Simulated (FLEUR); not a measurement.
# Ti3Si (Fm-3m) in FLEUR: notebook

One crystal, Ti3Si, is run at these levels: r2SCAN; tasks: band structure, equation of state.

Everything below comes from runs of FLEUR MaX-R8.1 (later development tree). Logs are shortened: lines on timing, memory, paths and dates and some standing lists are left out, and cuts for length are marked.

### Step 1. Starting point

The structure is cubic, space group Fm-3m (No. 225). Conventional cell: a = 6.289 Å, b = 6.289 Å, c = 6.289 Å, α = 90.00°, β = 90.00°, γ = 90.00°. Ti (site symmetry m-3m) has 8 Ti at 2.72 Å as nearest neighbours. Ti (site symmetry -43m) is surrounded by 4 Ti at 2.72 Å and 4 Si at 2.72 Å. Si (site symmetry m-3m) is surrounded by 8 Ti at 2.72 Å.

The cell comes from a database or a generator and needn't be the stable form of this composition.

### Step 2. Band structure, r2SCAN

Input file inp.xml:

```xml
<?xml version="1.0" encoding="UTF-8" standalone="no"?>
<fleurInput fleurInputVersion="0.39">
   <comment>
      Ti3Si                                                                                               
   </comment>
   <calculationSetup>
      <cutoffs Kmax="4.12" Gmax="12.8" GmaxXC="12.8" numbands="0"/>
      <scfLoop itmax="80" minDistance="0.0001" maxIterBroyd="30" imix="Anderson" alpha="0.05" precondParam="0.0" spinf="2.0" sdNocoIR="T"/>
      <coreElectrons ctail="F" frcor="F" kcrel="0" coretail_lmax="0"/>
      <xcFunctional name="LibXC" relativisticCorrections="F">
         <LibXCName exchange="mgga_x_r2scan" correlation="mgga_c_r2scan"/>
         <AuxGGA exchange="117" correlation="130"/>
      </xcFunctional>
      <magnetism jspins="1"/>
      <soc l_soc="F" theta="0.0" phi="0.0" spav="F"/>
      <expertModes spex="0" secvar="F"/>
      <geometryOptimization l_f="F" forcealpha="1.0" forcemix="BFGS" epsdisp="0.00001" epsforce="0.00001"/>
      <ldaU l_linMix="F" mixParam="0.05" spinf="1.0"/>
   </calculationSetup>
   <cell>
      <bzIntegration valenceElectrons="48.0" mode="hist" fermiSmearingEnergy="0.00183747">
         <kPointListSelection listName="default-1"/>
         <!-- k-points included here -->
         <xi:include xmlns:xi="http://www.w3.org/2001/XInclude" href="kpts.xml"> </xi:include>
      </bzIntegration>
      <!-- symmetry operations included here -->
[... 39 lines left out ...]
         <lo type="SCLO" l="3" n="4" eDeriv="2"/>
      </species>
   </atomSpecies>
   <atomGroups>
      <atomGroup species="Titanium (Ti)">
         <relPos label="                   1">.0000000000 .0000000000 .0000000000</relPos>
         <force calculate="T" relaxXYZ="TTT"/>
      </atomGroup>
      <atomGroup species="Titanium (Ti)">
         <relPos label="                   2">1.000/4.000 1.000/4.000 1.000/4.000</relPos>
         <relPos label="                   3">-1.000/4.000 -1.000/4.000 -1.000/4.000</relPos>
         <force calculate="T" relaxXYZ="TTT"/>
      </atomGroup>
      <atomGroup species="Silicon (Si)">
         <relPos label="                   4">1.000/2.000 1.000/2.000 1.000/2.000</relPos>
         <force calculate="T" relaxXYZ="TTT"/>
      </atomGroup>
   </atomGroups>
   <output dos="F" band="F" slice="F">
      <checks vchk="F" cdinf="F"/>
      <bandDOS minEnergy="-.5*Htr" maxEnergy="0.5*Htr" sigma="0.015" storeEVData="T"/>
      <vacuumDOS vacdos="F" integ="F" star="F" nstars="0" locx1="0.0" locy1="0.0" locx2="0.0" locy2="0.0" nstm="0" tworkf="0.0"/>
      <unfoldingBand unfoldBand="F" supercellX="1" supercellY="1" supercellZ="1"/>
      <plotting iplot="0" polar="F">
         <plot TwoD="T" vec1="  1.0  0.0  0.0" vec2="  0.0  1.0  0.0" vec3="  0.0  0.0  1.0" zero="  0.0  0.0  0.0" file="plot"/>
      </plotting>
      <chargeDensitySlicing numkpt="0" minEigenval="0.0" maxEigenval="0.0" nnne="0" pallst="F"/>
      <specialOutput eonly="F"/>
      <moessbauerParams electricFieldGradient="T" isomerShift="T" coreHyperfine="T" valenceHyperfine="T"/>
      <magneticCircularDichroism mcd="F" energyLo="-10.0" energyUp="0.0"/>
   </output>
  <!-- We include the file relax.xml here to enable relaxations (see documentation) -->
  <xi:include xmlns:xi="http://www.w3.org/2001/XInclude" href="relax.xml"> <xi:fallback/> </xi:include>
</fleurInput>
```

Input file crystal.txt:

```
Ti3Si
&input cartesian=F /
0.0000000000  3.1443560000  3.1443560000
3.1443560000  0.0000000000  3.1443560000
3.1443560000  3.1443560000  0.0000000000
1.8897261246
1.0 1.0 1.0

4
22 0.0000000000  0.0000000000  0.0000000000
22 0.2500000000  0.2500000000  0.2500000000
22 0.7500000000  0.7500000000  0.7500000000
14 0.5000000000  0.5000000000  0.5000000000

&kpt div1=7 div2=7 div3=7 gamma=T /
```

Input file inp.xml (bands):

```
<?xml version="1.0" encoding="UTF-8" standalone="no"?>
<fleurInput fleurInputVersion="0.39">
   <comment>
      Ti3Si                                                                                               
   </comment>
   <calculationSetup>
      <cutoffs Kmax="4.12" Gmax="12.8" GmaxXC="12.8" numbands="0"/>
      <scfLoop itmax="80" minDistance="0.0001" maxIterBroyd="30" imix="Anderson" alpha="0.05" precondParam="0.0" spinf="2.0" sdNocoIR="T"/>
      <coreElectrons ctail="F" frcor="F" kcrel="0" coretail_lmax="0"/>
      <xcFunctional name="LibXC" relativisticCorrections="F">
         <LibXCName exchange="mgga_x_r2scan" correlation="mgga_c_r2scan"/>
         <AuxGGA exchange="117" correlation="130"/>
      </xcFunctional>
      <magnetism jspins="1"/>
      <soc l_soc="F" theta="0.0" phi="0.0" spav="F"/>
      <expertModes spex="0" secvar="F"/>
      <geometryOptimization l_f="F" forcealpha="1.0" forcemix="BFGS" epsdisp="0.00001" epsforce="0.00001"/>
      <ldaU l_linMix="F" mixParam="0.05" spinf="1.0"/>
   </calculationSetup>
   <cell>
      <bzIntegration valenceElectrons="48.0" mode="hist" fermiSmearingEnergy="0.00183747">
         <kPointListSelection listName="path-1"/>
         <!-- k-points included here -->
         <xi:include xmlns:xi="http://www.w3.org/2001/XInclude" href="kpts.xml"> </xi:include>
      </bzIntegration>
      <!-- symmetry operations included here -->
[... 40 lines left out ...]
      </species>
   </atomSpecies>
   <atomGroups>
      <atomGroup species="Titanium (Ti)">
         <relPos label="                   1">.0000000000 .0000000000 .0000000000</relPos>
         <force calculate="T" relaxXYZ="TTT"/>
      </atomGroup>
      <atomGroup species="Titanium (Ti)">
         <relPos label="                   2">1.000/4.000 1.000/4.000 1.000/4.000</relPos>
         <relPos label="                   3">-1.000/4.000 -1.000/4.000 -1.000/4.000</relPos>
         <force calculate="T" relaxXYZ="TTT"/>
      </atomGroup>
      <atomGroup species="Silicon (Si)">
         <relPos label="                   4">1.000/2.000 1.000/2.000 1.000/2.000</relPos>
         <force calculate="T" relaxXYZ="TTT"/>
      </atomGroup>
   </atomGroups>
   <output dos="F" band="T" slice="F">
      <checks vchk="F" cdinf="F"/>
      <bandDOS minEnergy="-.5*Htr" maxEnergy="0.5*Htr" sigma="0.015" storeEVData="T"/>
      <vacuumDOS vacdos="F" integ="F" star="F" nstars="0" locx1="0.0" locy1="0.0" locx2="0.0" locy2="0.0" nstm="0" tworkf="0.0"/>
      <unfoldingBand unfoldBand="F" supercellX="1" supercellY="1" supercellZ="1"/>
      <plotting iplot="0" polar="F">
         <plot TwoD="T" vec1="  1.0  0.0  0.0" vec2="  0.0  1.0  0.0" vec3="  0.0  0.0  1.0" zero="  0.0  0.0  0.0" file="plot"/>
      </plotting>
      <chargeDensitySlicing numkpt="0" minEigenval="0.0" maxEigenval="0.0" nnne="0" pallst="F"/>
      <specialOutput eonly="F"/>
      <moessbauerParams electricFieldGradient="T" isomerShift="T" coreHyperfine="T" valenceHyperfine="T"/>
      <magneticCircularDichroism mcd="F" energyLo="-10.0" energyUp="0.0"/>
   </output>
  <!-- We include the file relax.xml here to enable relaxations (see documentation) -->
  <xi:include xmlns:xi="http://www.w3.org/2001/XInclude" href="relax.xml"> <xi:fallback/> </xi:include>
</fleurInput>
```

Potentials or basis: all-electron, FLAPW.

Started as:

```bash
> inpgen -f crystal.txt -profile fastHighL
> # inp.xml edited to the form shown
> fleur_MPI
> fleur_MPI   # second run, on inp.xml (bands)
```

The program printed:

```text
Welcome to FLEUR        (www.flapw.de)
      MaX-Release 8.1          (www.max-centre.eu)
 func_ids         498         497         498         497
 MetaGGA potential functional detected - V_tau will be computed
 Auxiliary Potential for radial basis: exchange=         117  correlation=         130
The functional 'Re-regularized SCAN exchange by Furness et al' is an exchange functional, it belongs to the 'MGGA' family and is defined in the reference(s):
[1] J. W. Furness, A. D. Kaplan, J. Ning, J. P. Perdew, and J. Sun.,  J. Phys. Chem. Lett. 11, 8208-8215 (2020)
[2] J. W. Furness, A. D. Kaplan, J. Ning, J. P. Perdew, and J. Sun.,  J. Phys. Chem. Lett. 11, 9248-9248 (2020)
The functional 'Re-regularized SCAN correlation by Furness et al' is a correlation functional, it belongs to the 'MGGA' family and is defined in the reference(s):
[1] J. W. Furness, A. D. Kaplan, J. Ning, J. P. Perdew, and J. Sun.,  J. Phys. Chem. Lett. 11, 8208-8215 (2020)
[2] J. W. Furness, A. D. Kaplan, J. Ning, J. P. Perdew, and J. Sun.,  J. Phys. Chem. Lett. 11, 9248-9248 (2020)
 Using same functional for VXC and EXC

 ========== k-point set info ==========
 Selected k-point list: default-1
 k-point list type: mesh
 7 x 7 x 7
 Number of k points: 20

 ------------Calculation Setup---------------------------
 Number of MPI-tasks      :            1
 Number of PE/node        :            1
 Number of OMP-threads    :            1
 Most efficient MPI parallelization for:
           1           2           4           5          10          20
 Additional eigenvalue parallelization possible
 Number of basis functions:          671
 Approximate size of matrices (H+S) per k-point:         0.007 GB
 --------------------------------------------------------
The functional 'Hammer, Hansen, and Norskov' is an exchange functional, it belongs to the 'GGA' family and is defined in the reference(s):
[1] B. Hammer, L. B. Hansen, and J. K. Nørskov.,  Phys. Rev. B 59, 7413 (1999)
The functional 'Perdew, Burke & Ernzerhof' is a correlation functional, it belongs to the 'GGA' family and is defined in the reference(s):
[1] J. P. Perdew, K. Burke, and M. Ernzerhof.,  Phys. Rev. Lett. 77, 3865 (1996)
[2] J. P. Perdew, K. Burke, and M. Ernzerhof.,  Phys. Rev. Lett. 78, 1396 (1997)
 Using same functional for VXC and EXC
 Using auxiliary GGA potential for the first iteration of MetaGGA calculation.
 Reset of history
 Reset of history
 Iteration:     1   Distance:      17.56818800 me/bohr^3
The functional 'Hammer, Hansen, and Norskov' is an exchange functional, it belongs to the 'GGA' family and is defined in the reference(s):
[1] B. Hammer, L. B. Hansen, and J. K. Nørskov.,  Phys. Rev. B 59, 7413 (1999)
The functional 'Perdew, Burke & Ernzerhof' is a correlation functional, it belongs to the 'GGA' family and is defined in the reference(s):
[1] J. P. Perdew, K. Burke, and M. Ernzerhof.,  Phys. Rev. Lett. 77, 3865 (1996)
[2] J. P. Perdew, K. Burke, and M. Ernzerhof.,  Phys. Rev. Lett. 78, 1396 (1997)
 Using same functional for VXC and EXC
 Iteration:     2   Distance:      16.56722139 me/bohr^3
The functional 'Hammer, Hansen, and Norskov' is an exchange functional, it belongs to the 'GGA' family and is defined in the reference(s):
[1] B. Hammer, L. B. Hansen, and J. K. Nørskov.,  Phys. Rev. B 59, 7413 (1999)
The functional 'Perdew, Burke & Ernzerhof' is a correlation functional, it belongs to the 'GGA' family and is defined in the reference(s):
[1] J. P. Perdew, K. Burke, and M. Ernzerhof.,  Phys. Rev. Lett. 77, 3865 (1996)
[2] J. P. Perdew, K. Burke, and M. Ernzerhof.,  Phys. Rev. Lett. 78, 1396 (1997)
 Using same functional for VXC and EXC
 Iteration:     3   Distance:      15.60310476 me/bohr^3
The functional 'Hammer, Hansen, and Norskov' is an exchange functional, it belongs to the 'GGA' family and is defined in the reference(s):
[1] B. Hammer, L. B. Hansen, and J. K. Nørskov.,  Phys. Rev. B 59, 7413 (1999)
The functional 'Perdew, Burke & Ernzerhof' is a correlation functional, it belongs to the 'GGA' family and is defined in the reference(s):
[1] J. P. Perdew, K. Burke, and M. Ernzerhof.,  Phys. Rev. Lett. 77, 3865 (1996)
[2] J. P. Perdew, K. Burke, and M. Ernzerhof.,  Phys. Rev. Lett. 78, 1396 (1997)
 Using same functional for VXC and EXC
 Iteration:     4   Distance:       7.86221234 me/bohr^3
The functional 'Hammer, Hansen, and Norskov' is an exchange functional, it belongs to the 'GGA' family and is defined in the reference(s):
[1] B. Hammer, L. B. Hansen, and J. K. Nørskov.,  Phys. Rev. B 59, 7413 (1999)
The functional 'Perdew, Burke & Ernzerhof' is a correlation functional, it belongs to the 'GGA' family and is defined in the reference(s):
[1] J. P. Perdew, K. Burke, and M. Ernzerhof.,  Phys. Rev. Lett. 77, 3865 (1996)
[2] J. P. Perdew, K. Burke, and M. Ernzerhof.,  Phys. Rev. Lett. 78, 1396 (1997)
 Using same functional for VXC and EXC
 Iteration:     5   Distance:       4.45844773 me/bohr^3
The functional 'Hammer, Hansen, and Norskov' is an exchange functional, it belongs to the 'GGA' family and is defined in the reference(s):
[1] B. Hammer, L. B. Hansen, and J. K. Nørskov.,  Phys. Rev. B 59, 7413 (1999)
The functional 'Perdew, Burke & Ernzerhof' is a correlation functional, it belongs to the 'GGA' family and is defined in the reference(s):
[1] J. P. Perdew, K. Burke, and M. Ernzerhof.,  Phys. Rev. Lett. 77, 3865 (1996)
[2] J. P. Perdew, K. Burke, and M. Ernzerhof.,  Phys. Rev. Lett. 78, 1396 (1997)
 Using same functional for VXC and EXC
 Iteration:     6   Distance:       7.15650325 me/bohr^3
The functional 'Hammer, Hansen, and Norskov' is an exchange functional, it belongs to the 'GGA' family and is defined in the reference(s):
[1] B. Hammer, L. B. Hansen, and J. K. Nørskov.,  Phys. Rev. B 59, 7413 (1999)
The functional 'Perdew, Burke & Ernzerhof' is a correlation functional, it belongs to the 'GGA' family and is defined in the reference(s):
[1] J. P. Perdew, K. Burke, and M. Ernzerhof.,  Phys. Rev. Lett. 77, 3865 (1996)
[2] J. P. Perdew, K. Burke, and M. Ernzerhof.,  Phys. Rev. Lett. 78, 1396 (1997)
 Using same functional for VXC and EXC
[... 47 lines left out ...]
[2] J. P. Perdew, K. Burke, and M. Ernzerhof.,  Phys. Rev. Lett. 78, 1396 (1997)
 Using same functional for VXC and EXC
 Iteration:    14   Distance:       0.00270414 me/bohr^3
The functional 'Hammer, Hansen, and Norskov' is an exchange functional, it belongs to the 'GGA' family and is defined in the reference(s):
[1] B. Hammer, L. B. Hansen, and J. K. Nørskov.,  Phys. Rev. B 59, 7413 (1999)
The functional 'Perdew, Burke & Ernzerhof' is a correlation functional, it belongs to the 'GGA' family and is defined in the reference(s):
[1] J. P. Perdew, K. Burke, and M. Ernzerhof.,  Phys. Rev. Lett. 77, 3865 (1996)
[2] J. P. Perdew, K. Burke, and M. Ernzerhof.,  Phys. Rev. Lett. 78, 1396 (1997)
 Using same functional for VXC and EXC
 Iteration:    15   Distance:       0.00336631 me/bohr^3
The functional 'Hammer, Hansen, and Norskov' is an exchange functional, it belongs to the 'GGA' family and is defined in the reference(s):
[1] B. Hammer, L. B. Hansen, and J. K. Nørskov.,  Phys. Rev. B 59, 7413 (1999)
The functional 'Perdew, Burke & Ernzerhof' is a correlation functional, it belongs to the 'GGA' family and is defined in the reference(s):
[1] J. P. Perdew, K. Burke, and M. Ernzerhof.,  Phys. Rev. Lett. 77, 3865 (1996)
[2] J. P. Perdew, K. Burke, and M. Ernzerhof.,  Phys. Rev. Lett. 78, 1396 (1997)
 Using same functional for VXC and EXC
 Iteration:    16   Distance:       0.00052039 me/bohr^3
The functional 'Hammer, Hansen, and Norskov' is an exchange functional, it belongs to the 'GGA' family and is defined in the reference(s):
[1] B. Hammer, L. B. Hansen, and J. K. Nørskov.,  Phys. Rev. B 59, 7413 (1999)
The functional 'Perdew, Burke & Ernzerhof' is a correlation functional, it belongs to the 'GGA' family and is defined in the reference(s):
[1] J. P. Perdew, K. Burke, and M. Ernzerhof.,  Phys. Rev. Lett. 77, 3865 (1996)
[2] J. P. Perdew, K. Burke, and M. Ernzerhof.,  Phys. Rev. Lett. 78, 1396 (1997)
 Using same functional for VXC and EXC
 Iteration:    17   Distance:       0.00051486 me/bohr^3
The functional 'Hammer, Hansen, and Norskov' is an exchange functional, it belongs to the 'GGA' family and is defined in the reference(s):
[1] B. Hammer, L. B. Hansen, and J. K. Nørskov.,  Phys. Rev. B 59, 7413 (1999)
The functional 'Perdew, Burke & Ernzerhof' is a correlation functional, it belongs to the 'GGA' family and is defined in the reference(s):
[1] J. P. Perdew, K. Burke, and M. Ernzerhof.,  Phys. Rev. Lett. 77, 3865 (1996)
[2] J. P. Perdew, K. Burke, and M. Ernzerhof.,  Phys. Rev. Lett. 78, 1396 (1997)
 Using same functional for VXC and EXC
 Iteration:    18   Distance:       0.00005956 me/bohr^3

 ********************************************************************
 Run finished successfully
 Stop message:
   all done
 ********************************************************************
```

Wall time 1.7 min (1 thread of Arm Neoverse V2, shared host); peak memory 0.09 GiB.

Results:

```yaml
Free_energy: -77609.0463 eV
Band_gap_along_the_path: none (metal or under the smearing width)
Valence_electrons_inside_the_program's_atomic_spheres: Ti 10.47, 10.37; Si 10.70 (radii Ti 2.38, Si 2.38 bohr)
```

Levels at the corners of the path, in eV from the Fermi level:
| point | band 22 | band 23 | band 24 | band 25 | band 26 | band 27 |
| --- | --- | --- | --- | --- | --- | --- |
| Γ | -2.10 | -0.08 | -0.08 | -0.08 | 2.47 | 2.47 |
| X | -2.14 | -0.33 | -0.16 | -0.16 | 1.31 | 1.37 |
| W | -0.63 | -0.63 | 0.06 | 0.62 | 0.62 | 0.79 |
| K | -0.72 | -0.57 | 0.15 | 0.37 | 0.66 | 0.99 |
| Γ | -2.10 | -0.08 | -0.08 | -0.08 | 2.47 | 2.47 |
| L | -0.45 | -0.44 | -0.26 | -0.26 | 0.70 | 1.02 |
| U | -0.72 | -0.57 | 0.15 | 0.37 | 0.66 | 0.99 |
| W | -0.63 | -0.63 | 0.06 | 0.62 | 0.62 | 0.79 |
| L | -0.45 | -0.44 | -0.26 | -0.26 | 0.70 | 1.02 |
| K | -0.72 | -0.57 | 0.15 | 0.37 | 0.66 | 0.99 |
| U | -0.72 | -0.57 | 0.15 | 0.37 | 0.66 | 0.99 |
| X | -2.14 | -0.33 | -0.16 | -0.16 | 1.31 | 1.37 |

Core levels (eV from the Fermi level):
```tsv
atom	levels
1 Ti	1s1/2 -4862.8, 2s1/2 -530.8, 2p1/2 -441.7, 2p3/2 -436.0
2 Ti	1s1/2 -4863.1, 2s1/2 -531.3, 2p1/2 -442.3, 2p3/2 -436.5
3 Ti	1s1/2 -4863.1, 2s1/2 -531.3, 2p1/2 -442.3, 2p3/2 -436.5
4 Si	1s1/2 -1780.5
```

Caveat: the meta-GGA is that of a development version, with a GGA for the radial functions and cores and without core tails.

[end of part 1 of 2]
